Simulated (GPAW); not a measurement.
# GeI2 (P-3m1) in GPAW: a series of runs

The runs below take GeI2 through band structure, with PBE.

Program: GPAW 26.7.0. These are calculated values, not measurements. Logs are shortened: lines on timing, memory, paths and dates and some standing lists are left out, and cuts for length are marked. The log counts tension as positive stress, the text compression.

**1. The crystal as given**

The structure is trigonal, space group P-3m1 (No. 164). Conventional cell: a = 4.130 Å, b = 4.130 Å, c = 6.790 Å, α = 90.00°, β = 90.00°, γ = 120.00°. I (site symmetry 3m) is surrounded by 3 Ge at 2.93 Å. Ge (site symmetry -3m) has 6 I at 2.93 Å as nearest neighbours.

**2. Band structure, PBE**

The input, run.py:

```python
from ase.dft.bandgap import bandgap
from ase.io import read, write
from ase.units import GPa
from gpaw import GPAW, PW

atoms = read('GeI2.xyz')

calc = GPAW(mode=PW(600),
            xc='PBE',
            kpts={'size': (6, 6, 3), 'gamma': True},
            occupations={'name': 'fermi-dirac', 'width': 0.05},
            nbands=19,
            convergence={'density': 1e-05, 'energy': 1e-05},
            maxiter=150,
            txt='gpaw.txt')
atoms.calc = calc
energy = atoms.get_potential_energy()
forces = atoms.get_forces()
stress = atoms.get_stress()
calc.write('gs.gpw')
write('result.traj', atoms)
print(f'Energy: {energy:.6f} eV')
print('Forces (eV/A):')
print(forces.round(4))
print('Stress (GPa):', (stress / GPa).round(3))
print('Fermi level:', round(calc.get_fermi_level(), 4), 'eV')
print(f'Gap: {bandgap(calc)[0]:.4f} eV, direct: {bandgap(calc, direct=True)[0]:.4f} eV')

path = atoms.cell.bandpath('GMKGALHA,LM,KH', npoints=100, eps=1e-4)
bs_calc = calc.fixed_density(kpts=path, symmetry='off', nbands=36,
                             convergence={'bands': 'CBM+6.0', 'eigenstates': 1e-6}, txt='bands.txt')
bs = bs_calc.band_structure()
bs.write('bs.json')
print(f'Gap on the path: {bandgap(bs_calc)[0]:.4f} eV')
```

The input, GeI2.xyz:

```xyz
3
Lattice="4.1300000000 0.0000000000 0.0000000000 -2.0650000000 3.5766849176 0.0000000000 0.0000000000 0.0000000000 6.7900000000" Properties=species:S:1:pos:R:3 pbc="T T T"
I      2.0650000002      1.1922283057      5.0925000000
I     -0.0000000002      2.3844566119      1.6975000000
Ge     0.0000000000      0.0000000000      0.0000000000
```

Potentials or basis: GPAW PAW data sets (gpaw-data 1.2.1), pw.

On the command line:

```sh
> OMP_NUM_THREADS=1 python run.py
```

gpaw.txt:

```text
__  _  _
 | _ |_)|_||  |
 |__||  | ||/\| - 26.7.0

Input parameters:
  mode=PW(ecut=600.0),
  convergence={'density': 1e-05, 'energy': 1e-05},
  kpts=MonkhorstPack(size=(6, 6, 3), gamma=True),
  maxiter=150,
  nbands=19,
  occupations=Occupations(name='fermi-dirac', width=0.05),
  xc=XC(name='PBE')

Diagonalizing LCAO Hamiltonian
Converting LCAO to pw mode

             I

         I

       Ge

Atoms  # Å, Bohr magnetons
|   | symbol |         x |        y |        z |    initial magnetic moments |
|---|--------|-----------|----------|----------|-----------------------------|
| 0 |      I |  2.065000 | 1.192228 | 5.092500 | ( 0.0000,  0.0000,  0.0000) |
| 1 |      I | -0.000000 | 2.384457 | 1.697500 | ( 0.0000,  0.0000,  0.0000) |
| 2 |     Ge |  0.000000 | 0.000000 | 0.000000 | ( 0.0000,  0.0000,  0.0000) |

Unit cell  # Å
| periodic |         x |        y |        z |  lengths |     angles |
|----------|-----------|----------|----------|----------|------------|
|      yes |  4.130000 | 0.000000 | 0.000000 | 4.130000 |  90.000000 |
|      yes | -2.065000 | 3.576685 | 0.000000 | 4.130000 |  90.000000 |
|      yes |  0.000000 | 0.000000 | 6.790000 | 6.790000 | 120.000000 |

Number of symmetries: 12
Symmetry operations  # r_c * U_cc + t_c -> r_c
|    | kind |            matrix            |
|----|------|------------------------------|
|  0 |  σ   |  1, 1, 0,  0,-1, 0,  0, 0, 1 |
|  1 |  S6  |  1, 1, 0, -1, 0, 0,  0, 0,-1 |
|  2 |  E   |  1, 0, 0,  0, 1, 0,  0, 0, 1 |
|  3 |  C2  |  1, 0, 0, -1,-1, 0,  0, 0,-1 |
|  4 |  C2  |  0, 1, 0,  1, 0, 0,  0, 0,-1 |
|  5 |  C3  |  0, 1, 0, -1,-1, 0,  0, 0, 1 |
|  6 |  S6  |  0,-1, 0,  1, 1, 0,  0, 0,-1 |
|  7 |  σ   |  0,-1, 0, -1, 0, 0,  0, 0, 1 |
|  8 |  σ   | -1, 0, 0,  1, 1, 0,  0, 0, 1 |
|  9 |  i   | -1, 0, 0,  0,-1, 0,  0, 0,-1 |
| 10 |  C3  | -1,-1, 0,  1, 0, 0,  0, 0, 1 |
| 11 |  C2  | -1,-1, 0,  0, 1, 0,  0, 0,-1 |

BZ-sampling:
  Number of BZ points: 108
  Number of IBZ points: 17

  Monkhorst-Pack size: [6, 6, 3]
  Monkhorst-Pack shift: [0.08333333333333333, 0.08333333333333333, 0.0]

K-points  # in reciprocal-cell coordinates
|     |                                coordinates |     weight |
|-----|--------------------------------------------|------------|
|   0 | (  0.00000000,   0.00000000,   0.00000000) | 0.00925926 |
|   1 | (  0.00000000,   0.00000000,   0.33333333) | 0.01851852 |
|   2 | (  0.16666667,   0.00000000,  -0.33333333) | 0.05555556 |
|   3 | (  0.16666667,   0.00000000,   0.00000000) | 0.05555556 |
|   4 | (  0.16666667,   0.00000000,   0.33333333) | 0.05555556 |
|   5 | (  0.33333333,  -0.16666667,   0.00000000) | 0.05555556 |
|   6 | (  0.33333333,  -0.16666667,   0.33333333) | 0.11111111 |
|   7 | (  0.33333333,   0.00000000,  -0.33333333) | 0.05555556 |
|   8 | (  0.33333333,   0.00000000,   0.00000000) | 0.05555556 |
|   9 | (  0.33333333,   0.00000000,   0.33333333) | 0.05555556 |
| ... |                                            |            |
|  16 | (  0.50000000,   0.50000000,   0.33333333) | 0.05555556 |

Plane wave coefficients: 3386
Cutoff: 600.0 eV

Spin-components: 1 (collinear spins)
Bands:           19
Projectors:      15
Spin-degeneracy: 2
Datatype:        complex128

Parallelization:
  kpt:    1
  domain: 1
  band:   1

Density:
  Valence electrons: 18.0
  Components: 1
  Grid points: [24 24 40]
  Charge: 0.0  # |e|

Potential:
  Grid points: [24 24 40]

species:
  I:
    name:    Iodine
    Z:       53.0
    valence: 7
    core:    46
    charge:  0.0  # [|e|]
    compensation charges:
      type: gauss
      rc: 0.37  # [Å]
      lmax: 2
    cutoffs:
      filter: 2.06  # [Å]
      core: 2.90  # [Å]
    projectors
    | kind |    occ | energy [eV] | rcut [Å] |
    |------|--------|-------------|----------|
    |   5s |  2.000 |     -17.382 |    1.164 |
    |   5p |  5.000 |      -7.088 |    1.164 |
    |    s |        |       9.829 |    1.164 |
    |    p |        |      20.123 |    1.164 |
    |    d |        |       0.000 |    1.164 |

    Using partial waves for I as LCAO basis

  Ge:
    name:    Germanium
    Z:       32.0
    valence: 4
    core:    28
    charge:  0.0  # [|e|]
    compensation charges:
      type: gauss
      rc: 0.32  # [Å]
      lmax: 2
    cutoffs:
      filter: 1.77  # [Å]
      core: 3.42  # [Å]
    projectors
    | kind |    occ | energy [eV] | rcut [Å] |
    |------|--------|-------------|----------|
    |   4s |  2.000 |     -11.726 |    1.005 |
    |   4p |  2.000 |      -3.896 |    1.005 |
    |    s |        |      15.485 |    1.005 |
    |    p |        |      23.315 |    1.005 |
    |    d |        |       0.000 |    1.005 |

    Using partial waves for Ge as LCAO basis

Reference energy: -444179.229185  # eV

eigensolver:
  PPCG
  Converge bands: occupied
  niter=2

density mixing:
  MSR1-Mixer
  Pratt-step length: 0.05
  Maximum mixing coefficient: 0.75
  Old densities: 10
  SVD Regularization: 0.005
  Good broyden scale: 1.0
  Trust region scale: 1.0
  Backstep threshold: 4.0
  History deletion threshold: 6.0
  Fourier metric: weight=20.0, sigma=0.015

occupation numbers:
  Fermi-Dirac:
    width: 0.0500  # eV

poisson solver:
  ecut: 4800.0  # eV

xc functional:
  name: PBE with 2 nearest neighbor stencil

convergence criteria:
[... 6 lines left out ...]
|iter     | |      energy | eigst |  dens |
|---------|-|-------------|-------|-------|
|iter:   1| |   -8.417536 | -0.75 |       |
|iter:   2| |   -8.413951 | -2.84 | -1.41 |
|iter:   3| |   -8.401924 | -3.26 | -1.45 |
|iter:   4| |   -8.401377 | -3.78 | -1.88 |
|iter:   5| |   -8.401430 | -5.05 | -2.55 |
|iter:   6| |   -8.401478c| -5.70 | -2.83 |
|iter:   7| |   -8.401486c| -6.77 | -3.42 |
|iter:   8| |   -8.401487c| -7.99c| -4.17 |
|iter:   9| |   -8.401487c| -8.08c| -4.87 |
|iter:  10| |   -8.401487c| -8.80c| -5.46c|

Converged in 10 steps
Energy contributions relative to reference atoms: (reference = -444179.229185)

Energy contributions:
  Kinetic:          23.754877
  Coulomb:         -22.386358
  Zero:             -0.037431
  External:          0.000000
  Xc:               -9.732575
  Entropy:          -0.000000
  Spinorbit:         0.000000
  ----------------------------
  Free energy:      -8.401487
  Extrapolated:     -8.401487

dipole moment: (-6.794585, -11.768566, -22.341516)  # |e|*Ang

Fermi level: 5.036
Eigenvalues  # (at kpt = [0.000, 0.000, 0.000])
| band index |      eig [eV] | occ [0-2] |
|------------|---------------|-----------|
|          0 |        -9.389 |     2.000 |
|          1 |        -8.293 |     2.000 |
|          2 |        -3.060 |     2.000 |
|          3 |         2.631 |     2.000 |
|          4 |         2.631 |     2.000 |
|          5 |         2.777 |     2.000 |
[... 9 lines left out ...]
|         15 |        11.536 |     0.000 |
|         16 |        11.816 |     0.000 |
|        ... |               |           |
|         18 |        12.786 |     0.000 |

Gap: 1.941 eV
Transition (v -> c):
  (s=0, k=4, n=8, [0.17, 0.00, 0.33]) -> (s=0, k=1, n=9, [0.00, 0.00, 0.33])
Direct/indirect transitions are different
Direct gap: 2.153 eV
Transition at: (s=0, k=1, n=8, [0.00, 0.00, 0.33])

Forces  # eV/Ang
|        x |        y |        z |
|----------|----------|----------|
|  0.00000 | -0.00000 | -0.48111 |  # I    0
| -0.00000 |  0.00000 |  0.48111 |  # I    1
| -0.00000 |  0.00000 |  0.00000 |  # Ge   2

Stress tensor  # eV/Ang^3
|         x |         y |         z |
|-----------|-----------|-----------|
| -0.026055 |  0.000000 |  0.000000 |
|  0.000000 | -0.026055 |  0.000000 |
|  0.000000 |  0.000000 | -0.025151 |

# Writing to gs.gpw (mode='')
```

It took 2.3 min on 1 thread of Arm Neoverse V1, shared host; peak memory 0.47 GiB.

Results:

```
Free energy             : -8.4015 eV
Pressure                : 4.1 GPa
Largest force           : 0.481 eV/Å
Band gap on the k mesh  : 1.94 eV, indirect (least direct gap 2.15 eV)
Band gap along the path : 1.88 eV, indirect (least direct gap 1.95 eV)
```

Forces in eV/Å, atoms in the order of the input:
```
I    0.000  0.000 -0.481
I    0.000  0.000  0.481
Ge   0.000  0.000  0.000
```

Levels at the corners of the path, in eV from the valence-band top:
```csv
point,band 5,band 6,band 7,band 8,band 9,band 10,band 11,band 12,band 13,band 14
Γ,-1.43,-1.28,-1.28,-1.24,-1.23,2.09,2.65,2.65,6.44,7.18
M,-3.35,-2.92,-2.25,-1.29,-0.80,2.46,3.26,4.47,4.60,8.10
K,-3.79,-3.56,-2.31,-2.31,-0.84,4.19,4.19,4.41,6.35,7.22
Γ,-1.43,-1.28,-1.28,-1.24,-1.23,2.09,2.65,2.65,6.44,7.18
A,-1.51,-1.51,-1.15,-1.15,-0.07,1.88,2.47,2.47,6.32,7.06
L,-2.77,-2.65,-1.87,-1.60,-1.25,2.94,3.15,3.77,4.89,7.40
H,-4.20,-3.84,-1.44,-1.44,-0.17,2.98,2.98,3.68,7.15,7.62
A,-1.51,-1.51,-1.15,-1.15,-0.07,1.88,2.47,2.47,6.32,7.06
L,-2.77,-2.65,-1.87,-1.60,-1.25,2.94,3.15,3.77,4.89,7.40
M,-3.35,-2.92,-2.25,-1.29,-0.80,2.46,3.26,4.47,4.60,8.10
K,-3.79,-3.56,-2.31,-2.31,-0.84,4.19,4.19,4.41,6.35,7.22
H,-4.20,-3.84,-1.44,-1.44,-0.17,2.98,2.98,3.68,7.15,7.62
```

Caveat: spin-orbit coupling is left out, which moves the levels of the heavy elements; the cell's inner coordinates are idealised or old, which leaves forces on the atoms; this functional lacks dispersion, which binds the layers, so the pressure and a relaxed spacing across them are unreliable.

(Continued in part 2 of 2.)
